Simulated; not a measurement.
## How far is PAW off for Al$_{3}$V?

```
Al V
1.0
    -1.87071    1.87071    4.11899
     1.87071   -1.87071    4.11899
     1.87071    1.87071   -4.11899
Al V
3 1
Direct
  0.50000 0.50000 0.00000
  0.75000 0.25000 0.50000
  0.25000 0.75000 0.50000
  0.00000 0.00000 0.00000
```

Atoms are numbered in the order listed.

The cell is the one relaxed in the Materials Project (mp-2554), not relaxed further here; entries there can be hypothetical.

Levels of theory: DFT, LDA, PAW with the program's default frozen-core files, scalar-relativistic; DFT, LDA, all-electron PAW with datasets made for the crystal, scalar-relativistic; DFT, LDA, all-electron LAPW, scalar-relativistic.

For PAW: a Γ-centred 15×15×15 k mesh, Fermi–Dirac smearing of 0.05 eV, cutoff 420 eV, no spin polarisation; the PAW files were made with PBE, and the program remakes their frozen cores for this functional. The crystal-made all-electron datasets (AE datasets) take a cutoff of 260 eV at this cell. LAPW targets a basis error of 1 meV/atom. The runs share mesh, smearing and spin set-up. Plane-wave (PAW) pressures include the program's estimate of the Pulay term.

Stress and pressure are positive in compression.

In a metal, gradients converge slowly with the k mesh: the values move by tens of per cent from one mesh to another, at times in sign, so only the comparison on one mesh counts.

```json
{"quantity": "pressure (GPa)", "PAW": "?", "AE datasets": "-3.66", "LAPW": "-3.65"}
{"quantity": "stress xx (GPa)", "PAW": "-3.89", "AE datasets": "-3.96", "LAPW": "-3.95"}
{"quantity": "stress zz (GPa)", "PAW": "-3.02", "AE datasets": "-3.06", "LAPW": "-3.05"}
{"quantity": "field gradient Vzz at Al1 (10²¹ V/m²)", "PAW": "3.40", "AE datasets": "3.41", "LAPW": "–"}
{"quantity": "field gradient Vzz at Al2 (10²¹ V/m²)", "PAW": "-0.82", "AE datasets": "-0.83", "LAPW": "–"}
{"quantity": "field gradient Vzz at V4 (10²¹ V/m²)", "PAW": "?", "AE datasets": "?", "LAPW": "–"}
```

(1) What belongs in the row "field gradient Vzz at V4 (10²¹ V/m²)", column "PAW"?

(2) Fill in "AE datasets" for the row "field gradient Vzz at V4 (10²¹ V/m²)".

(3) What belongs in the row "pressure (GPa)", column "PAW"?

## Answers

(1) -5.14.

(2) -5.24.

(3) -3.60.

Run times: 3 timed runs behind this (inputs of 4 atoms) needed 92 s to 2.4 min of wall time each, on one thread (processor not recorded). Launch command: `dft run input.yaml --threads 1 --pin off --max-ram 4096MiB --backend cpu --events-out ev --progress --plain --runs-dir out`. The program was a development build.
